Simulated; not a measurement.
Computed with DFT PBE, scalar-relativistic, plane waves, PAW, and for the lanthanide a 4f-in-core norm-conserving potential. Settings: cutoff 770 eV, Γ-centred meshes spaced at most about 0.3 Å⁻¹ (2π included), Gaussian smearing. No spin polarisation.

Temperature and zero-point effects are left out.

Two relaxed structures of RbErSe2:

A. Space group P4/nmm (No. 129), tetragonal, a = 5.251 Å, c = 11.028 Å. Around Rb lie 1 Se at 3.46 Å and 4 Se at 3.73 Å; Er has 1 Se at 2.57 Å and 4 Se at 2.83 Å; Se on a site of symmetry 4mm is surrounded by 1 Er at 2.57 Å, 1 Rb at 3.46 Å and 4 Rb at 3.73 Å; around Se on a site of symmetry -4m2 lie 4 Er at 2.83 Å.

B. Space group Pmmn (No. 59), orthorhombic, a = 4.143 Å, b = 6.109 Å, c = 9.689 Å. Rb has 2 Se at 3.19 Å and 4 Se at 3.56–3.58 Å; around Er lie 4 Se at 2.79–2.88 Å and 2 Se at 3.06 Å; around Se on its first site lie 2 Er at 2.79 Å, 2 Rb at 3.19 Å and 2 Rb at 3.56 Å; Se on its second site is surrounded by 2 Er at 2.88 Å, 2 Er at 3.06 Å and 2 Rb at 3.58 Å.

Question: Which is lower in energy, and by how much?

Answer: B is lower, by 79 meV/atom. A has space group P4/nmm (No. 129), 38.0 Å³/atom and a gap of 1.77 eV on its mesh; B has Rb and Er ordered on rock salt sites, space group Pmmn (No. 59), 30.7 Å³/atom and a gap of 2.02 eV. Counting Se atoms around Er and Rb (those within 1.25 times the shortest such distance or 1.15 times the sum of covalent radii, 1.27 where that leaves under three; a plus sign parts nearer from farther groups), A has Rb 5, Er 1+4 and B has Rb 2+4, Er 6. The denser one is the lower, and pressure would at first widen the difference. Both come from invented guesses. The lowest form computed isn't among them: it has Rb and Er ordered on rock salt sites, space group R-3m (No. 166), 30.6 Å³/atom, is reached from a measured cell (COD) and lies 77 meV/atom below the best shown.

Kohn–Sham gaps at this level usually fall short of measured ones. Cells relaxed within their symmetry can be saddle points. Some structure types and database cells were kept out of the candidates from the start, so a known form may be missing.

The lanthanide is trivalent by construction, without f bands, f moments or other valences.
